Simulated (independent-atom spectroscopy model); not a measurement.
# NaCuO₂: X-ray fluorescence

Material: NaCuO₂, density 4.298 g/cm³ (from a cell in the Crystallography Open Database). Simulated primary fluorescence of a thick homogeneous sample (Sherman equation, xraylib cascade cross sections); no secondary enhancement or detector response. Only a fixed set of main lines is modelled (Kα, Kβ; from Sc Lℓ, Lη, Lα, Lβ1-4,6,15, Lγ1-3; from Gd Mα and Mβ, which are rough), and Siegbahn partners within 80 eV are merged at their weighted mean. Lines under 1 keV or 0.3 % are left out.

Conditions: 30 keV photons, incidence 90°, take-off 30° from the surface.

```
energy (keV)  assignment  relative intensity  depth (μm)
       8.041    Cu Kα1,2               100.0          29
       8.905    Cu Kβ1,3                17.4          38
```

The depth is the 1/e sampling depth of each line in this geometry.

No peak is listed for Na, O: its lines are not excited, lie outside the range or fall under the cut.
